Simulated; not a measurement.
# Ti (P6_3/mmc): cell relaxations under several functionals in Python

The task is cell relaxations under several functionals, for Ti (P6_3/mmc).

Program: the Python package of the program. The levels of theory stand in the script. These are calculated values, not measurements.

**What was measured.**

From “Impact of oxygen ordering on titanium lattice parameters”, 2024, arxiv:2402.07147, for a bulk crystal of Ti at 298 K: lattice constant a 2.9536 ± 0.0001 Å; lattice constant c 4.685 ± 0.0001 Å.

The results are compared with them further down.

## (1) The structure

Symmetry: P6_3/mmc, No. 194, hexagonal system. The conventional cell has a = 2.950 Å, b = 2.950 Å, c = 4.680 Å, α = 90.00°, β = 90.00°, γ = 120.00°. Ti (site symmetry -6m2) is surrounded by 12 Ti at 2.89 to 2.95 Å.

No structure file is read: the coordinates are typed or built in the script.

## (2) The code

File ti_lattice.py:

```python
import dft as az
import numpy as np

def edges_and_angles(cell):
    cell = np.asarray(cell)
    a, b, c = np.linalg.norm(cell, axis=1)
    cosines = cell[1] @ cell[2] / (b * c), cell[0] @ cell[2] / (a * c), cell[0] @ cell[1] / (a * b)
    return (a, b, c, *np.degrees(np.arccos(cosines)))


def main() -> None:
    structure = (
        az.Lattice.from_parameters(2.95, 2.95, 4.68, alpha=90, beta=90, gamma=120)
        .space_group(194)
        .atom('Ti', (1 / 3, 2 / 3, 0.25))
    )

    model = (
        structure.calculation()
        .basis(35 * az.Ry)
        .kpoints(length=28)
        .occupations(az.OccupationsMethod.FERMI_DIRAC, width=0.1)
        .relax(cell=True)
    )

    levels = [('pbe', 'd3bj'), ('pbe', 'd4'), ('r2scan', 'rvv10'), ('revpbe', 'd3bj')]
    print('level            a       b       c    alpha   beta  gamma  V/atom  steps')
    for name, dispersion in levels:
        seen = []
        run = model.functional(name, dispersion=dispersion).session().plan()
        outcome = run.execute(on_event=lambda e: seen.append(e) if e['event'] == 'relax_step' else None)
        cell = outcome.lattice.cell_ang
        label = name if dispersion == 'none' else f'{name}+{dispersion}'
        print('{:13s} {:7.4f} {:7.4f} {:7.4f} {:6.2f} {:6.2f} {:6.2f}'.format(label, *edges_and_angles(cell)), f'{abs(np.linalg.det(cell)) / len(outcome.lattice.sites):7.3f} {len(seen):5d}')


if __name__ == '__main__':
    main()
```

## (3) The calls as engine input

The engine receives this input (first run):

```yaml
crystal:
  lattice:
    a: 2.95
    b: 2.95
    c: 4.68
    alpha: 90.0
    beta: 90.0
    gamma: 120.0
  space_group: 194
  atoms:
    - { symbol: Ti, position: [0.3333333333333333, 0.6666666666666666, 0.25] }
basis:
  ecutwfc: 476.19925930478996
kpoints:
  mp_grid:
    grid: [11, 11, 6]
hamiltonian:
  xc: pbe
  dispersion: d3bj
scf:
  occupations:
    method: fermi_dirac
    width: 0.1
relax:
  cell: {}
```

## (4) Running it

On the command line:

```
$ python ti_lattice.py
```

Standard output:

```text
level            a       b       c    alpha   beta  gamma  V/atom  steps
pbe+d3bj       2.8876  2.8876  4.5768  90.00  90.00 120.00  16.525     6
pbe+d4         2.9229  2.9229  4.6305  90.00  90.00 120.00  17.130     5
DeckWarning: basis.ecutwfc = 476.19925930478996 eV is below the records' recommended 500 eV, and the density's cutoff is lower with it unless basis.ecutrho_ratio is high enough to keep the records' density cutoff: compare with a run at a higher cutoff
r2scan+rvv10   2.9281  2.9281  4.6298  90.00  90.00 120.00  17.188     5
revpbe+d3bj    2.8616  2.8616  4.5385  90.00  90.00 120.00  16.093     6
```

(Warnings from the package without file and line.)

Wall time 1.8 min (1 thread of Arm Neoverse N1, shared host); peak memory 0.56 GiB.

Lines on the test bed's own set-up are left out of the output.

## (5) Run by run

From the records of these 4 runs:

```
run  functional  dispersion  energy (eV/atom)  final volume (Å³/atom)  pressure (GPa)  SCF cycles in all  CPU time (s)
  1         pbe        d3bj        -2500.3020                   16.52           -0.01                 37            22
  2         pbe          d4        -2499.8882                   17.13            0.00                 32            20
  3      r2scan       rvv10        -2503.6567                   17.19            0.00                 30            45
  4      revpbe        d3bj        -2503.9582                   16.09           -0.02                 36            21
```

Energies are free energies F = E - TS of the smeared occupations. Totals under unlike functionals or potentials can't be compared directly.

## (6) How the relaxation of run 1 went

Step by step:

```
step  energy from step 1 (eV/cell)  largest force component (eV/Å)  pressure (GPa)  volume (Å³)
   1                        0.0000                          0.0000           -6.97        35.27
   2                        0.0346                          0.0000           11.30        30.45
   3                       -0.0507                          0.0000           -0.78        33.27
   4                       -0.0513                          0.0000            0.07        33.03
   5                       -0.0513                          0.0000            0.00        33.05
   6                       -0.0508                          0.0000           -0.01        33.05
```

Step 1 is the start. Step 6 repeats the geometry before it on a plane-wave basis chosen anew for that cell, so its energy need not be comparable with the rows above. Step 2 was tried and not accepted.

|  | before | after | change |
| --- | --- | --- | --- |
| a (Å) | 2.950 | 2.888 | -2.1 % |
| b (Å) | 2.950 | 2.888 | -2.1 % |
| c (Å) | 4.680 | 4.577 | -2.2 % |
| volume (Å³/atom) | 17.64 | 16.52 | -6.3 % |
| shortest distance (Å) | 2.894 | 2.831 | -2.2 % |
| space group (0.01 Å) | P6_3/mmc | P6_3/mmc | same |

The run keeps the 24 symmetry operations of the start, so it could not have lowered the symmetry.

## (7) How the relaxation of run 4 went

Step by step:

| step | E - E(step 1) (eV/cell) | largest force component (eV/Å) | pressure (GPa) | volume (Å³) |
| --- | --- | --- | --- | --- |
| 1 | 0.0000 | 0.0000 | -9.62 | 35.27 |
| 2 | -0.0633 | 0.0000 | 7.34 | 30.49 |
| 3 | -0.0997 | 0.0000 | -0.77 | 32.39 |
| 4 | -0.1002 | 0.0000 | -0.05 | 32.20 |
| 5 | -0.1003 | 0.0000 | 0.00 | 32.19 |
| 6 | -0.0994 | 0.0000 | -0.02 | 32.19 |

Step 1 is the start. Step 6 repeats the geometry before it on a plane-wave basis chosen anew for that cell, so its energy need not be comparable with the rows above.

|  | before | after | change |
| --- | --- | --- | --- |
| a (Å) | 2.950 | 2.862 | -3.0 % |
| b (Å) | 2.950 | 2.862 | -3.0 % |
| c (Å) | 4.680 | 4.539 | -3.0 % |
| volume (Å³/atom) | 17.64 | 16.09 | -8.7 % |
| shortest distance (Å) | 2.894 | 2.807 | -3.0 % |
| space group (0.01 Å) | P6_3/mmc | P6_3/mmc | same |

Forces and stress were held to the start's 24 operations: a distortion of lower symmetry was not tested.

## (8) Summary of results

| quantity | value |
| --- | --- |
| runs compared | 4 |
| Ti (run 1): relaxed volume, space group | 16.52 Å³/atom, P6_3/mmc |
| Ti (run 2): relaxed volume, space group | 17.13 Å³/atom, P6_3/mmc |
| Ti (run 3): relaxed volume, space group | 17.19 Å³/atom, P6_3/mmc |
| Ti (run 4): relaxed volume, space group | 16.09 Å³/atom, P6_3/mmc |

In words: Run 3 has a cutoff under the recommended one, so what rests on it isn't a property of the system. From smallest to largest: revPBE+D3BJ (16.09 Å³ an atom, -8.7 % against the start), PBE+D3BJ (16.52 Å³ an atom, -6.3 % against the start), PBE+D4 (17.13 Å³ an atom, -2.9 % against the start) and r2SCAN+RVV10 (17.19 Å³ an atom, -2.5 % against the start). The spread is 6.8 % in volume. In run 1, the volume shrank by 6.3 % over 3 moves, and the space group stayed P6_3/mmc. In run 4, over 4 moves the cell shrank by 8.7 % in volume, and the space group stayed P6_3/mmc. What to keep in mind:
- The cutoff lies under the one recommended for these potentials in some of the runs.
- No spin polarisation was allowed.
- Forces vanish by symmetry, so the ions can't move, and the end may be a saddle.
- The mesh is modest for a metal, so energies can be off by several to tens of meV an atom and pressures by half a GPa or more; differences at equal mesh fare better. Measured lattice constant a of Ti: 2.9536 Å (298 K; “Impact of oxygen ordering on titanium lattice parameters”, 2024, arxiv:2402.07147). This calculation gives 2.888 Å (-2.2 %). 4 values of this kind are on record (2.9536 to 2.9646 Å); this one was drawn at random, colder ones first, those with a stated uncertainty first. That is the cell relaxed with PBE+D3(BJ). Against the measured lattice constant c of Ti, 4.685 Å (298 K; “Impact of oxygen ordering on titanium lattice parameters”, 2024, arxiv:2402.07147), the calculated 4.577 Å is off by -2.3 %. 4 values of this kind are on record (4.685 to 4.7036 Å); this one was drawn at random, colder ones first, those with a stated uncertainty first. The calculation is for a static lattice.
